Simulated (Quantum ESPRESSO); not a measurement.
KNbO3:

```
CELL_PARAMETERS angstrom
4.02918 0.00000 0.00000
0.00000 4.02918 0.00000
0.00000 0.00000 4.02918
ATOMIC_POSITIONS crystal
Nb 0.50000 0.50000 0.50000
K 0.00000 0.00000 0.00000
O 0.50000 0.50000 0.00000
O 0.50000 0.00000 0.50000
O 0.00000 0.50000 0.50000
```

Measurements of this composition are mostly on another form, of space group No. 38.

| Quantity | Value |
| --- | --- |
| Program | Quantum ESPRESSO 7.5 |
| Task | phonons |
| Functional | BLYP |
| Potentials or basis | PseudoDojo 0.4.1 SR PBE standard |
| Cutoff | 1143 eV |
| Density cutoff | 4572 eV |
| k mesh | 6 × 6 × 6, shifted |
| Occupations | fermi-dirac, width 0.05 eV |
| Spin | no spin polarisation |
| Mixing beta | 0.5 |
| Most SCF iterations | 120 |
| SCF threshold | 1e-09 Ry |

The cell and the atoms were relaxed first, to 13.41 Å³/atom (a = 4.063 Å, b = 4.063 Å, c = 4.063 Å, α = 90.00°, β = 90.00°, γ = 90.00°), and the response was taken there.

The first run showed a gap, so the response started from a second, tighter run with fixed occupations.

Which optical modes does the crystal have at the zone centre, and which show in infrared and Raman spectra?

The optical modes are 3T1u + T2u. Infrared active: 3T1u. None is Raman active.

Optical modes at Γ, degenerate ones joined, polar ones without the macroscopic field:
| cm⁻¹ | components | symmetry | active in | IR intensity, summed ((D/Å)²/amu) |
| --- | --- | --- | --- | --- |
| 242i | 3 | T1u | IR | 288.82 |
| 182 | 3 | T1u | IR | 4.88 |
| 259 | 3 | T2u | silent | 0.00 |
| 461 | 3 | T1u | IR | 34.60 |

Zone-centre frequencies without and with the macroscopic field along z (cm⁻¹):
```
                                     optical modes in rising order
       without  242i 242i 242i 182 182 182 259 259 259 461 461 461
with the field   242i 242i 176 182 182 259 259 259 406 461 461 731
```

Caveat: the potentials were made for another functional, which shifts forces and pressure; some modes are imaginary.

The BLYP phonon run behind this took 24 min of wall time on one thread of AMD EPYC 7R43 (Zen 3). The host was shared, so the time is rough.
